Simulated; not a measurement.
**Which way does LiBr + TlF ⇌ LiF + TlBr run?**

Plane-wave DFT with scalar-relativistic PAW potentials, cutoff 420 eV, Γ-centred meshes chosen by cell and gap, Gaussian smearing with energies taken to zero width. Every cell was relaxed (cell and atoms) in a run of its own, within the symmetry of its start. Functional: PBEsol.

Total energies hold large constants for each element; a whole number of eV per atom of each element is taken off below, which cancels in a balanced reaction.

| compound | lowest structure computed | structures tried | V (Å³/atom) | gap on mesh (eV) | E (eV per formula unit, common shift removed) |
| --- | --- | --- | --- | --- | --- |
| LiBr | Fm-3m | 2 | 19.81 | 4.98 | -3.5873 |
| TlF | P4/nmm | 2 | 20.83 | 2.97 | -2.6329 |
| LiF | Fm-3m | 2 | 8.05 | 9.05 | -5.5567 |
| TlBr | Cmcm | 3 | 32.08 | 2.06 | -1.7076 |

Work out the reaction energy at 0 K.

ΔE = E(LiF) + E(TlBr) − E(LiBr) − E(TlF) = -1.044 eV, or -101 kJ per mole of reaction (-261 meV/atom). The right side is lower: Li takes F and Tl takes Br. Pauling's electronegativities (Li 0.98, Tl 1.62; Br 2.96, F 3.98) would pair Li with F, the most ionic bond; the result follows that. All four are computed as solids; where they are solids at ordinary conditions entropy changes little. A lower structure that wasn't tried would shift the value, and mixed crystals may lie lower than either side. This functional puts TlBr lowest in Cmcm, which isn't its usual phase at room temperature.

Spin-orbit coupling is left out, which matters for the bands of heavy elements. For Tl, Pb and Bi spin-orbit coupling shifts energies too.

Run times: 4 timed runs behind this (PBEsol cell relaxation; inputs of 2 to 4 atoms) needed 3.1 s to 1.7 min of wall time each, on one thread of Arm Neoverse V1 or Intel Xeon Platinum 8488C (Sapphire Rapids), where recorded. Some hosts were shared, and the program was a development build.
